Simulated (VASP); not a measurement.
# CdI2 (P-3m1) in VASP: notebook

One crystal, CdI2, is run at these levels: LDA, PBEsol, RPBE+D3; tasks: core levels, G0W0 quasiparticle levels, band structure.

All numbers are computed with VASP 6.6.1; they aren't measurements. Logs are shortened: lines on timing, memory, paths and dates and some standing lists are left out, and cuts for length are marked.

## Step 1: Starting point

The structure is trigonal, space group P-3m1 (No. 164). Conventional cell: a = 4.244 Å, b = 4.244 Å, c = 6.859 Å, α = 90.00°, β = 90.00°, γ = 120.00°. Around I (site symmetry 3m) lie 3 Cd at 2.99 Å. Around Cd (site symmetry -3m) lie 6 I at 2.99 Å.

## Step 2: Core levels, LDA, non-collinear spin, antiferromagnetic start

INCAR reads:

```
SYSTEM = CdI2
ALGO = Fast
EDIFF = 1E-7
ENCUT = 520
ICORELEVEL = 1
ISIF = 2
ISMEAR = 0
LASPH = .True.
LCHARG = .False.
LNONCOLLINEAR = .True.
LORBIT = 11
LREAL = .False.
LWAVE = .False.
MAGMOM = 0.289 0.289 0.289 -0.289 -0.289 -0.289 0 0 0
NELM = 60
PREC = Accurate
SIGMA = 0.05
```

KPOINTS reads:

```
k-points
0
Gamma
  5 5 3
  0 0 0
```

POSCAR reads:

```
CdI2
1.0
    4.2440000000      0.0000000000      0.0000000000
   -2.1220000000      3.6754118137      0.0000000000
    0.0000000000      0.0000000000      6.8590000000
I Cd
2 1
Direct
    0.6666666667      0.3333333333      0.7508000000
    0.3333333333      0.6666666667      0.2492000000
    0.0000000000      0.0000000000      0.0000000000
```

Potentials or basis: VASP PAW LDA potentials, release 64 (I, Cd).

The run is started by

```bash
> cat potpaw_LDA.64/I/POTCAR potpaw_LDA.64/Cd/POTCAR > POTCAR
> mpirun -np 1 vasp_ncl > vasp.out
```

OUTCAR:

```text
SYSTEM = CdI2
   EDIFF = 1E-7
   ENCUT = 520
   ISIF = 2
   ISMEAR = 0
   LASPH = .True.
   LNONCOLLINEAR = .True.
   LORBIT = 11
   LREAL = .False.
   NELM = 60
   PREC = Accurate

 ion  position               nearest neighbor table
   1  0.667  0.333  0.751-   3 2.99   3 2.99   3 2.99
   2  0.333  0.667  0.249-   3 2.99   3 2.99   3 2.99
   3  0.000  0.000  0.000-   1 2.99   2 2.99   1 2.99   2 2.99   1 2.99   2 2.99

  LATTYP: Found a hexagonal cell.
 ALAT       =     4.2440000000
 C/A-ratio  =     1.6161639962

  Lattice vectors:

 A1 = (   4.2440000000,   0.0000000000,   0.0000000000)
 A2 = (  -2.1220000000,   3.6754118137,   0.0000000000)
 A3 = (   0.0000000000,   0.0000000000,   6.8590000000)

Analysis of symmetry for initial positions (statically):
=====================================================================
 Subroutine PRICEL returns:
 Original cell was already a primitive cell.

 Routine SETGRP: Setting up the symmetry group for a
 hexagonal supercell.

 Subroutine GETGRP returns: Found 12 space group operations
 (whereof 12 operations were pure point group operations)
 out of a pool of 24 trial point group operations.

The static configuration has the point symmetry D_3d.

Analysis of symmetry for dynamics (positions and initial velocities):
=====================================================================
 Subroutine PRICEL returns:
 Original cell was already a primitive cell.

 Routine SETGRP: Setting up the symmetry group for a
 hexagonal supercell.

 Subroutine GETGRP returns: Found 12 space group operations
 (whereof 12 operations were pure point group operations)
 out of a pool of 24 trial point group operations.

The dynamic configuration has the point symmetry D_3d.

Analysis of structural, dynamic, and magnetic symmetry:
=====================================================================
 Subroutine PRICEL returns:
 Original cell was already a primitive cell.

 Routine SETGRP: Setting up the symmetry group for a
 hexagonal supercell.

 Subroutine GETGRP returns: Found  1 space group operations
 (whereof  1 operations were pure point group operations)
 out of a pool of 24 trial point group operations.

The overall configuration has the point symmetry C_1 .

 Subroutine INISYM returns: Found  1 space group operations
 (whereof  1 operations are pure point group operations),
 and found     1 'primitive' translations

----------------------------------------------------------------------------------------

                                     Primitive cell

  volume of cell :     106.9898

  direct lattice vectors                    reciprocal lattice vectors
     4.244000000  0.000000000  0.000000000     0.235626767  0.136039177  0.000000000
    -2.122000000  3.675411814  0.000000000     0.000000000  0.272078355  0.000000000
     0.000000000  0.000000000  6.859000000     0.000000000  0.000000000  0.145793847

  length of vectors
     4.244000000  4.244000000  6.859000000     0.272078355  0.272078355  0.145793847

  position of ions in fractional coordinates (direct lattice)
     0.666666667  0.333333333  0.750800000
     0.333333333  0.666666667  0.249200000
     0.000000000  0.000000000  0.000000000

  ion indices of the primitive-cell ions
   primitive index   ion index
                 1           1
                 2           2
                 3           3

----------------------------------------------------------------------------------------

 KPOINTS: k-points

Automatic generation of k-mesh.
 Grid dimensions read from file:
 generate k-points for:    5    5    3

 Generating k-lattice:

  Cartesian coordinates                     Fractional coordinates (reciprocal lattice)
     0.047125353  0.027207835  0.000000000     0.200000000  0.000000000  0.000000000
     0.000000000  0.054415671  0.000000000     0.000000000  0.200000000  0.000000000
     0.000000000  0.000000000  0.048597949     0.000000000  0.000000000  0.333333333

  Length of vectors
[... 44 lines left out ...]
   NGXF,Y,Z  is equivalent  to a cutoff of  25.07, 25.07, 26.18 a.u.
 SYSTEM =  CdI2
   PREC   = accura    normal or accurate (medium, high low for compatibility)
   ISTART =      0    job   : 0-new  1-cont  2-samecut
   ICHARG =      2    charge: 1-file 2-atom 10-const
   ISPIN  =      1    spin polarized calculation?
   LNONCOLLINEAR =      T non collinear calculations
   LSORBIT =      F    spin-orbit coupling
   LASPH  =      T    aspherical Exc in radial PAW
   ENCUT  =  520.0 eV  38.22 Ry    6.18 a.u.   7.89  7.89 12.75*2*pi/ulx,y,z
   NELM   =     60;   NELMIN=  2; NELMDL= -5     # of ELM steps
   EDIFF  = 0.1E-06   stopping-criterion for ELM
   LREAL  =      F    real-space projection
   EDIFFG = 0.1E-05   stopping-criterion for IOM
   NSW    =      0    number of steps for IOM
   IBRION =     -1    ionic relax: 0-MD 1-quasi-New 2-CG
   NFREE  =      0    steps in history (QN), initial steepest desc. (CG)
   ISIF   =      2    stress and relaxation
   ISYM   =      2    0-nonsym 1-usesym 2-fastsym
   POTIM  = 0.5000    time-step for ionic-motion
   TEBEG  =    0.0;   TEEND  =   0.0 temperature during run
   PSTRESS=    0.0 pullay stress
   NELECT =      26.0000    total number of electrons
   NUPDOWN=      -1.0000    fix difference up-down
   EMIN   =  10.00;   EMAX   =-10.00  energy-range for DOS
   EFERMI =   0.00;   METHOD = LEGACY
   ISMEAR =     0;   SIGMA  =   0.05  broadening in eV -4-tet -1-fermi 0-gaus
   EFERMI_NEDOS =   21; number of points for ismear=-14 and -15
   IALGO  =     68    algorithm
   IMIX   =      4    mixing-type and parameters
     AMIX     =   0.40;   BMIX     =  1.00
     AMIX_MAG =   1.60;   BMIX_MAG =  1.00
  volume/ion in A,a.u.               =      35.66       240.67
  Fermi-wavevector in a.u.,A,eV,Ry     =   1.021610  1.930563 14.200229  1.043687
  Thomas-Fermi vector in A             =   2.155244
   LORBIT       =     11    0 simple, 1 ext, 2 COOP (PROOUT), +10 PAW based schemes
   GGA     = CA    functional components
   LHFCALC =     F    Hartree Fock is set to
   AEXX    =    0.0000 exact exchange contribution
   IVDW    =     0    specifies the selected vdW correction
   LEPSILON=     F    determine dielectric tensor
   LRPA    =     F    only Hartree local field effects (RPA)
 RMM-DIIS sequential band-by-band and
 Gauss-broadening in eV      SIGMA  =   0.05
  energy-cutoff  :      520.00
  volume of cell :      106.99
 maximum number of plane-waves:      5788
   NGX = 15   NGY = 15   NGZ = 25

 number of electron      26.0000000 magnetization       0.0000000      0.0000000      0.0000000

 number of electron      25.9999995 magnetization       0.0000000      0.0000000     -0.0000000

 number of electron      25.9999995 magnetization       0.0000000     -0.0000000     -0.0000000

 Free energy of the ion-electron system (eV)
  ---------------------------------------------------
  ext. energy  EPLUGINS =         0.00000000
  ---------------------------------------------------
  free energy    TOTEN  =        -7.13912910 eV

  energy without entropy =       -7.13912910  energy(sigma->0) =       -7.13912910

 the core state eigenenergies are
   1-  1s -32773.7534  2s  -5063.0900  2p  -4550.6690  3s  -1015.1575  3p   -848.4494
       3d   -597.1733  4s   -171.0739  4p   -118.6172  4d    -41.9182
   2-  1s -32773.7534  2s  -5063.0900  2p  -4550.6690  3s  -1015.1575  3p   -848.4494
       3d   -597.1733  4s   -171.0739  4p   -118.6172  4d    -41.9182
   3-  1s -26363.4037  2s  -3913.4908  2p  -3516.6714  3s   -723.9058  3p   -593.1930
       3d   -387.2406  4s    -99.0331  4p    -60.4236

 E-fermi :   2.1054     XC(G=0):  -8.9385

 val. band max:        1.8285083616   @ k =   0.0000  -0.2000   0.0000
 cond. band min:       4.0810539894   @ k =   0.0000   0.4000   0.3333
 fundamental gap:      2.2525456279
 Fermi energy:         2.1053871658

 k-point     1 :       0.0000    0.0000    0.0000
  band No.  band energies     occupation
      1     -10.3343      1.00000
      2     -10.3343      1.00000
      3      -9.6154      1.00000
      4      -9.6154      1.00000
      5      -5.7521      1.00000
      6      -5.7521      1.00000
[... 275 lines left out ...]
     23       1.2971      1.00000
     24       1.2971      1.00000

------------------------ aborting loop because EDIFF is reached ----------------------------------------

  FORCE on cell =-STRESS in cart. coord.  units (eV):
  Direction    XX          YY          ZZ          XY          YZ          ZX
  --------------------------------------------------------------------------------------
  -------------------------------------------------------------------------------------
  Total       -1.0967421     -1.0967392     -1.0552179      0.0000033     -0.0000001      0.0000004
  in kB      -16.4237726    -16.4237287    -15.8019444      0.0000487     -0.0000017      0.0000065
  external PRESSURE =     -16.2164819 kB  Pullay stress =       0.0000000 kB

 VOLUME and BASIS-vectors are now :
 -----------------------------------------------------------------------------
  energy-cutoff  :      520.00
  volume of cell :      106.99
      direct lattice vectors                 reciprocal lattice vectors
     4.244000000  0.000000000  0.000000000     0.235626767  0.136039177  0.000000000
    -2.122000000  3.675411814  0.000000000     0.000000000  0.272078355  0.000000000
     0.000000000  0.000000000  6.859000000     0.000000000  0.000000000  0.145793847

 POSITION                                       TOTAL-FORCE (eV/Angst)
 -----------------------------------------------------------------------------------
      2.12200      1.22514      5.14974        -0.000000      0.000001      0.197217
     -0.00000      2.45027      1.70926         0.000002      0.000001     -0.197217
      0.00000      0.00000      0.00000        -0.000002     -0.000002      0.000001
 -----------------------------------------------------------------------------------
    total drift:                                0.000003      0.000005     -0.000002

  FREE ENERGIE OF THE ION-ELECTRON SYSTEM (eV)
  ---------------------------------------------------
  free  energy   TOTEN  =        -7.1391290997 eV

  energy  without entropy=       -7.1391290997  energy(sigma->0) =       -7.13912910

 total charge

# of ion       s       p       d       tot
------------------------------------------
    1        1.520   2.756   0.015   4.290
    2        1.520   2.756   0.015   4.290
    3        0.401   0.249   9.564  10.214
--------------------------------------------------
tot          3.441   5.761   9.593  18.795

 magnetization (x)

# of ion       s       p       d       tot
------------------------------------------
    1        0.000   0.000   0.000   0.000
    2       -0.000  -0.000  -0.000  -0.000
    3       -0.000  -0.000  -0.000  -0.000
--------------------------------------------------
tot         -0.000   0.000  -0.000  -0.000

 magnetization (y)

# of ion       s       p       d       tot
------------------------------------------
    1        0.000   0.000   0.000   0.000
    2       -0.000  -0.000  -0.000  -0.000
    3       -0.000  -0.000   0.000  -0.000
--------------------------------------------------
tot          0.000   0.000   0.000   0.000

 magnetization (z)

# of ion       s       p       d       tot
------------------------------------------
    1        0.000   0.000   0.000   0.000
    2       -0.000  -0.000  -0.000  -0.000
    3        0.000  -0.000   0.000  -0.000
--------------------------------------------------
tot         -0.000   0.000  -0.000  -0.000
```

It took 13 min on 1 thread of Intel Xeon Platinum 8488C (Sapphire Rapids), shared host; peak memory 0.59 GiB.

What came out:

```
Free energy                                           : -7.1391 eV
Pressure                                              : -1.6 GPa
Largest force                                         : 0.197 eV/Å
Band gap on the k mesh                                : 2.25 eV, indirect (least direct gap 2.37 eV)
Net moment                                            : 0.00 μB per cell
Valence electrons inside the program's atomic spheres : I 4.29; Cd 10.21
```

Forces on the atoms (eV/Å):
```
I    0.000  0.000  0.197
I    0.000  0.000 -0.197
Cd   0.000  0.000  0.000
```

Moments on the atoms (μB; x, y, z):
```
I   0.00 0.00 0.00
I   0.00 0.00 0.00
Cd  0.00 0.00 0.00
```

Core levels (eV, on the scale of the bands):
```csv
atom,levels
1 I,"1s -32773.8, 2s -5063.1, 2p -4550.7, 3s -1015.2, 3p -848.4, 3d -597.2, 4s -171.1, 4p -118.6, 4d -41.9"
2 I,"1s -32773.8, 2s -5063.1, 2p -4550.7, 3s -1015.2, 3p -848.4, 3d -597.2, 4s -171.1, 4p -118.6, 4d -41.9"
3 Cd,"1s -26363.4, 2s -3913.5, 2p -3516.7, 3s -723.9, 3p -593.2, 3d -387.2, 4s -99.0, 4p -60.4"
```

Caveat: spin-orbit coupling is left out, which moves the levels of the heavy elements; an odd mesh through Γ misses points on the zone boundary, where band edges often lie.

(Part 1 of 3 ends here.)
